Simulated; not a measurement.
Run, NaCuTe

The input, for the program (plane waves, PAW):

```yaml
crystal:
  lattice:
    - [4.405976, 0.0, 0.0]
    - [0.0, 4.405976, 0.0]
    - [0.0, 0.0, 7.152166]
  atoms:
    - { symbol: Cu, position: [0.75, 0.25, 0.5] }
    - { symbol: Cu, position: [0.25, 0.75, 0.5] }
    - { symbol: Na, position: [0.25, 0.25, 0.166] }
    - { symbol: Na, position: [0.75, 0.75, 0.834] }
    - { symbol: Te, position: [0.25, 0.25, 0.723] }
    - { symbol: Te, position: [0.75, 0.75, 0.277] }
  symmetry: { tolerance: 0.0003 }
kpoints:
  mp_grid: { grid: [6, 6, 4], shift: [0, 0, 0] }
  band_path:
    path:
      - [0.0, 0.0, 0.0]
      - [0.0, 0.5, 0.0]
      - [0.5, 0.5, 0.0]
      - [0.0, 0.0, 0.0]
      - [0.0, 0.0, 0.5]
      - [0.0, 0.5, 0.5]
      - [0.5, 0.5, 0.5]
      - [0.0, 0.0, 0.5]
      - [0.0, 0.5, 0.0]
      - [0.0, 0.5, 0.5]
      - [0.5, 0.5, 0.0]
    npoints: 6
magnetization:
  spin_polarized: false
scf:
  occupations: { method: fermi_dirac, width: 0.0129 }
  lower_state_search: "off"
  max_iter: 200
hamiltonian:
  pseudopotentials: { kind: paw }
  xc: pbe
basis:
  ecutwfc: 420
  fft_grid_basis: typed
output:
  forces: true
  stress: true
  eigenvalues: true
  bader: true
  populations: true
  elf: true
  write_potential: true
  volumetric_format: npy
  dos:
    e_range: [-12, 8]
    de: 0.05
    projected: { site_lists: { Cu: [Cu], Na: [Na], Te: [Te] } }
checkpoint:
  read: saved_state
```

The saved state is an earlier solution for the same cell, perhaps on another mesh. 

Output (shortened):

```
Pseudopotentials: kind: paw
Pseudopotential: Cu, paw, valence charge 19, recommended cutoff 420 eV (normal), Cu.paw
Pseudopotential: Na, paw, valence charge 9, recommended cutoff 420 eV (normal), Na.paw
Pseudopotential: Te, paw, valence charge 16, recommended cutoff 420 eV (normal), Te.paw
Functional definition: PBE
  exchange = pbe_x(kappa = kappa, mu = beta*pi^2/3)
  correlation = pbe_c(beta = beta)
Crystal: 6 atoms, lattice volume = 138.842 Å³
Basis set: ecut = 420 eV, 2711 PW (Γ), exchange–correlation on 60×60×96 points (8 copies of the dense FFT grid, shifted against one another)
Bands: 53, of which v1, the nominal top of the filled ones, is band 44 counted from 1 (43 counted from 0)
Symmetry: 16 space group operations
Space group: P4/nmm (ITA 129), of the structure as read, at distance tolerance 1.6e-3 Å
k-points: 30 of 144
Initial density: read from a saved state, or passed on in memory by an earlier SCF of this step, an earlier step, the calling program or the single point that the run made first
Functional: x = pbe(κ = 0.804, μ = 0.2195), c = pbe(β = 0.0667)
SCF iter   1: F=—  Δρ=9.72e-4  dr2=3.13e-3
SCF iter   2: F=—  Δρ=5.90e-4  dr2=1.23e-3
SCF iter   3: F=—  Δρ=2.63e-4  dr2=7.87e-5
SCF iter   4: F=—  Δρ=3.93e-4  dr2=1.40e-4
SCF iter   5: F=—  Δρ=7.06e-5  dr2=5.45e-6
SCF iter   6: F=—  Δρ=1.62e-5  dr2=3.53e-7
SCF iter   7: F=-30185.9346 eV  Δρ=5.17e-6  dr2=4.60e-8
Free energy (F): -30185.9346 eV
Harris-Foulkes:  -30185.9346 eV  (|F-HF|=2.88e-8)
Internal energy: -30185.9346 eV  (E = F + TS)
E sigma→0 (E₀):  -30185.9346 eV
Fermi energy:    8.7148 eV
--- Forces (eV/Å), atoms counted from 1 ---
  atom   1  Cu     0.0000     0.0000     0.0000
  atom   2  Cu     0.0000     0.0000     0.0000
  atom   3  Na     0.0000     0.0000     0.1218
  atom   4  Na     0.0000     0.0000    -0.1218
  atom   5  Te     0.0000     0.0000    -0.1005
  atom   6  Te     0.0000     0.0000     0.1005
--- Stress (GPa, compression-positive) ---
       -0.3252       0.0000       0.0000
        0.0000      -0.3252       0.0000
        0.0000       0.0000      -0.0730
  P = ⅓ Tr σ = -0.2412 GPa (-2.412 kbar)
--- Löwdin populations: 6 sites ---
  site symbol       q [e]
     0     Cu     18.5730
     1     Cu     18.5730
     2     Na      8.4110
     3     Na      8.4110
     4     Te     16.8004
     5     Te     16.8004
  spilling = 0.0049 (of n_electrons = 88.0000)
```

Origin: a database entry at a rescaled volume.

Time and hardware: the run behind this (6 atoms in its input) took 62 s on one thread (processor not recorded). The program was a development build.
